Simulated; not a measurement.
## PbClF from LDA upwards

The starting cell is an entry of the Crystallography Open Database (1963):

```
Pb Cl F
1.0
     4.10600    0.00000    0.00000
     0.00000    4.10600    0.00000
     0.00000    0.00000    7.23000
Pb Cl F
2 2 2
Direct
  0.00000 0.50000 0.20000
  0.50000 0.00000 0.80000
  0.00000 0.50000 0.65000
  0.50000 0.00000 0.35000
  0.00000 0.00000 0.00000
  0.50000 0.50000 0.00000
```

Atoms and cell were relaxed at zero pressure with plane-wave PAW DFT (one set of PAW datasets, made under PBE, for all functionals; 420 eV; 6×6×4 Γ-centred mesh, fermi-dirac occupations of width 0.020 eV; no spin polarisation, no spin-orbit coupling, no dispersion correction), keeping the symmetry (P4/nmm, No. 129).

Q: Which functional gives the smallest cell, and how wide is the spread?

A: The relaxed conventional cells:

```tsv
functional	a (Å)	c (Å)	volume (Å³/atom)	formation energy (eV/atom)
LDA	4.015	7.068	18.99	-1.980
PBEsol	4.068	7.195	19.84	-1.814
PBE	4.147	7.378	21.14	-1.810
the entry	4.106	7.230	20.32	–
```

LDA gives the smallest volume and PBE the largest, 11.3 % more, the usual order, since LDA overbinds and PBE's gradient terms loosen the lattice. Against the entry's volume: LDA -6.5 %, PBEsol -2.3 %, PBE +4.1 %. No verdict is drawn from this: the entry is old or was flagged in a check, so the entry may be off as well as the functionals. The formation energies span 0.17 eV an atom, lowest under LDA.

Caveats: each relaxation keeps the start's symmetry, so a distorted cell may lie lower; computed cells are at 0 K with fixed nuclei, while the entry holds thermal expansion, often some tenths of a per cent in volume and more in soft crystals; no spin-orbit coupling, which moves formation energies of heavy elements; without dispersion the spacing of weakly bound layers is ill defined; formation energies are at zero smearing against the elements' usual phases under the same functional, gases as free molecules, uncorrected.

Timing: 4 timed runs behind this (inputs of 6 atoms) needed 38 to 45 s of wall time each, on 2 threads of Intel Xeon Platinum 8259CL (Skylake/Cascade Lake). Launch command: `dft run input.yaml --threads 2 --pin off --max-ram 5632MiB --backend cpu --events-out ev --progress --plain --runs-dir out`. The hosts were shared with other jobs. The program was a development build.
